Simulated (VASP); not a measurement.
# Tl: how does this run end? (relaxation of the atoms)

Tl, slab, 4 atoms in the cell. PBEsol; PAW potentials Tl_d (PBE set).

INCAR:
```
  GGA = PS
  LDIPOL = True
  IDIPOL = 3
  DIPOL = 0.5 0.5 0.500
  ISMEAR = 1
  SIGMA = 0.1
  LWAVE = False
  LCHARG = False
  ISIF = 0
  NSW = 30
  PREC = Low
  LASPH = True
  LREAL = False
  ALGO = Normal
  EDIFF = 0.001
  NELM = 87
  GGA_COMPAT = False
  IBRION = 2
  EDIFFG = -1E-4
  ENCUT = 310
  NELMDL = -8
  KPAR = 8
```

KPOINTS:
```
Automatic mesh
0
Gamma
  6 6 1
  0 0 0
```

POSCAR:
```
Tl
1.0
    3.4559983565      0.0000000000      0.0000000000
   -1.7279991782      2.9929823722      0.0000000000
    0.0000000000      0.0000000000     23.2875000000
Tl
4
Selective dynamics
Direct
    0.6744730000      0.3334970000      0.3205430000  F F F
    0.3520090000      0.6774320000      0.4421930000  F F F
    0.6806450000      0.3510880000      0.5616210000  T T T
    0.3328220000      0.6534960000      0.6773140000  T T T
```

Commands:
```
cat potpaw_PBE.64/Tl_d/POTCAR > POTCAR
mpirun -np 8 vasp_std > vasp.out
```

## Answer

The run stops at its limit of 30 ionic steps (NSW) before it has reached its goal.

Cause: force threshold below the noise of the forces. The loose EDIFF and the low precision leave more noise in the forces than EDIFFG allows.

Changes that mend it:
```
- PREC = Low
- EDIFF = 0.001
- EDIFFG = -0.0001
+ PREC = Accurate
+ EDIFF = 1e-06
+ EDIFFG = -0.01
+ NELMIN = 4
```

The faulty run was also given a lower NELM and NSW, to keep it short.

Timing: 3 timed runs behind this (inputs of 4 atoms; 1 unconverged or failed) lasted 38 s to 95 min of wall time each, on 8 MPI ranks of Intel Xeon Platinum 8488C (Sapphire Rapids). The hosts were shared with other jobs.
